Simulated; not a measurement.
Sr on a Ga site in Ga2O3, calculated

Computed with a plane-wave PAW code (scalar-relativistic, PAW set soft_2): PBE, collinear spin where a state has unpaired electrons to hold, 420 eV cutoff, k-mesh 2×2×2 shifted by half a step.

The relaxed host crystal (Kohn–Sham gap 2.01 eV over the whole zone):

```
CELL_PARAMETERS angstrom
6.22706 -1.54163 0.00623
6.22706 1.54163 0.00623
-1.39797 0.00000 5.70892
ATOMIC_POSITIONS crystal
Ga 0.34150 0.34150 0.68582
Ga 0.65850 0.65850 0.31418
Ga 0.91007 0.91007 0.20527
Ga 0.08993 0.08993 0.79473
O 0.50397 0.50397 0.74331
O 0.49603 0.49603 0.25669
O 0.82630 0.82630 0.43566
O 0.17370 0.17370 0.56434
O 0.16351 0.16351 0.10920
O 0.83649 0.83649 0.89080
```

Supercell of 40 atoms, rows of the matrix [[0,-1,-1],[-2,1,0],[-2,2,-1]] times the cell vectors; Sr on a Ga site at (0.341, 0.341, 0.686) in fractions of the cell above. Atoms are relaxed at the host's cell; charged cells sit in a uniform background.

Distances from the Sr atom (Å), by shell of the perfect crystal:

```csv
shell,perfect crystal,charge 0,charge -1
3 O,1.97,2.32 (2.29 to 2.33),2.30 (2.27 to 2.33)
1 O,2.04,2.42,2.42
2 O,2.11,2.45,2.45
2 Ga,3.08,3.16 (3.15 to 3.17),3.14 (3.13 to 3.15)
```

```tsv
charge	moment of the cell (μB)	moment on Sr (μB)	gap of the cell on the mesh (eV)	carriers
0	1.00	0.01	0.00	in a band of the host or near its edge
-1	0.00	0.00	3.05	none in the bands
```

On this mesh the host's own supercell has a gap of 2.96 eV.

At charge 0 a carrier lies in a band of the host or at its edge (levels aligned by the semicore states), so it isn't shown to be bound to the defect (semilocal functionals spread carriers too far and can miss a bound one), and no level is taken from that state.

No formation energy is given, since the neutral cell holds a carrier in a band.

Caveats: semilocal functionals make gaps too small, which shifts levels too; small supercell, so energies and levels can be off by tenths of an eV; only one start was made, so other minima are possible.

Timing: 6 of the runs behind this took 5 s to 4.9 min of wall time each (median 41 s), on 8 threads of Arm Neoverse V1. Of these: PBE single point (40 atoms), 5 s; PBE cell relaxation (10 atoms), 37 s; PBE relaxation (2 runs, 40 atoms), 44 s to 4.7 min each; PBE phonon run, 4.9 min. Launch command: `dft run input.yaml --threads 8 --pin off --max-ram 16384MiB --backend cpu --events-out ev --progress --plain --runs-dir out`. The times give a sense of scale, and aren't a controlled comparison. The machines were shared, so the times are rough. The program was a development build.
